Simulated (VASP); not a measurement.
The system is CdCu2SnTe4.

```
CELL_PARAMETERS angstrom
-3.14332 3.14332 6.26422
3.14332 -3.14332 6.26422
3.14332 3.14332 -6.26422
ATOMIC_POSITIONS crystal
Te 0.60610 0.60610 0.49651
Te 0.10958 0.10958 0.50349
Te 0.39391 0.89042 0.00000
Te 0.89042 0.39391 0.00000
Sn 0.50000 0.50000 0.00000
Cd 0.00000 0.00000 0.00000
Cu 0.25000 0.75000 0.50000
Cu 0.75000 0.25000 0.50000
```

The cell comes from a database or a generator and needn't be the stable form of this composition.

| Quantity | Value |
| --- | --- |
| Program | VASP 6.6.1 |
| Task | relaxation of cell and atoms |
| Functional | revPBE |
| Potentials or basis | VASP PAW PBE potentials, release 64 (Te, Sn_d, Cd, Cu) |
| Cutoff | 600 eV |
| k mesh | 5 × 5 × 5 |
| Occupations | fermi-dirac, width 0.05 eV |
| Spin | no spin polarisation |

At the start: pressure 1.6 GPa; volume 30.95 Å³/atom.

How do energy, volume and symmetry change on relaxing?

Over 9 steps the energy falls by 5.8 meV/atom and the volume is 32.13 Å³/atom (+3.8 %); space group I-42m (No. 121, to 0.05 Å).

The path:
```
step  energy change (eV)  largest force (eV/Å)  pressure (GPa)  volume (Å³)
   1              0.0000                0.0227            1.57       247.57
   2             -0.0435                0.0588           -0.25       258.63
   3             -0.0448                0.0538           -0.01       256.99
   4             -0.0456                0.0367            0.00       257.02
   5             -0.0465                0.0146            0.00       257.08
   6             -0.0465                0.0168            0.01       257.09
   7             -0.0465                0.0105           -0.01       257.19
   8             -0.0466                0.0041           -0.03       257.29
   9             -0.0466                0.0029            0.01       257.01
```

Final structure:
```xyz
8
Lattice="-3.1936 3.1936 6.2997 3.1936 -3.1936 6.2997 3.1936 3.1936 -6.2997" Properties=species:S:1:pos:R:3 pbc="T T T"
Te    1.5791    1.5791    4.5110
Te    1.6145    1.6145   -1.7887
Te    1.5791   -1.5791    8.0884
Te   -1.5791    1.5791    8.0884
Sn    0.0000    0.0000    6.2997
Cd    0.0000    0.0000    0.0000
Cu    3.1936    0.0000    3.1499
Cu    0.0000    3.1936    3.1499
```

Caveat: the PAW data sets were made with another functional, which shifts forces and pressure a little.

Cost: the revPBE cell relaxation behind this (8 atoms in its input) needed 28 min of wall time on one MPI rank of Intel Xeon Platinum 8488C (Sapphire Rapids). Launch command: `mpirun -np 1 vasp_std > vasp.out`. The host was shared, so the time is rough.
